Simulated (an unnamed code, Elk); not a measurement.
Band gaps in eV at fixed geometries, by all-electron LAPW in the unnamed code (scalar-relativistic unless marked SOC) and, for TB-mBJ, by APW+lo in Elk 11.2.3 with local patches. Gaps are the smallest found on the k mesh and a high-symmetry path, without spin polarisation; semilocal functionals give too small gaps, and those under 0.4 eV may close off the mesh.

Columns without SOC leave out spin–orbit coupling, which matters for heavy atoms.

Geometries are held fixed; prototypes and MP cells needn't be known phases:

KCl: Pm-3m, a = 3.63 Å, b = 3.63 Å, c = 3.63 Å, α = 90.00°, β = 90.00°, γ = 90.00°; K 1a (0.000 0.000 0.000), Cl 1b (0.500 0.500 0.500); COD 1000050, reported; 7×7×7 mesh, smearing 0.01 eV
TlCl: Pm-3m, a = 3.83 Å, b = 3.83 Å, c = 3.83 Å, α = 90.00°, β = 90.00°, γ = 90.00°; Tl 1a (0.000 0.000 0.000), Cl 1b (0.500 0.500 0.500); COD 9008794, reported, may be off; 8×8×8 mesh, smearing 0.02 eV
TlBr: Pm-3m, a = 3.97 Å, b = 3.97 Å, c = 3.97 Å, α = 90.00°, β = 90.00°, γ = 90.00°; Tl 1a (0.000 0.000 0.000), Br 1b (0.500 0.500 0.500); COD 9008793, reported, may be off; 8×8×8 mesh, smearing 0.03 eV
AgCl: Pm-3m, a = 3.43 Å, b = 3.43 Å, c = 3.43 Å, α = 90.00°, β = 90.00°, γ = 90.00°; Ag 1a (0.000 0.000 0.000), Cl 1b (0.500 0.500 0.500); MP-relaxed cell mp-726265; 9×9×9 mesh, smearing 0.01 eV
RbCl: Pm-3m, a = 3.94 Å, b = 3.94 Å, c = 3.94 Å, α = 90.00°, β = 90.00°, γ = 90.00°; Rb 1a (0.000 0.000 0.000), Cl 1b (0.500 0.500 0.500); MP-relaxed cell mp-23299; 6×6×6 mesh, smearing 0.03 eV

```tsv
compound	PBE	LDA	PBEsol	r²SCAN	PBE + SOC	TB-mBJ (Elk)
KCl (Pm-3m)	5.58	5.13	5.37	6.40	–	8.27
TlCl (Pm-3m)	2.08	?	?	2.50	1.60	3.09
TlBr (Pm-3m)	1.84	1.65	1.71	2.28	1.21	2.74
AgCl (Pm-3m)	?	–	–	–	–	2.87
RbCl (Pm-3m)	4.97	4.53	?	5.75	4.97	–
```

Question: Give the missing entry: row "TlCl (Pm-3m)", column "PBEsol".

Answer: 1.93.

Question: What belongs in the row "AgCl (Pm-3m)", column "PBE"?

Answer: 0.58.

Question: What belongs in the row "RbCl (Pm-3m)", column "PBEsol"?

Answer: 4.77.

Question: Give the missing entry: row "TlCl (Pm-3m)", column "LDA".

Answer: 1.86.

Run times: 24 timed runs behind this (inputs of 2 atoms; 2 unconverged or failed), on one thread of various Arm Neoverse and Intel Xeon processors (where recorded). Among them: unnamed code (19 runs), 4.8 s to 2 min each. Each time covers all that its run computed. Some hosts were shared, and the unnamed code was a development build.
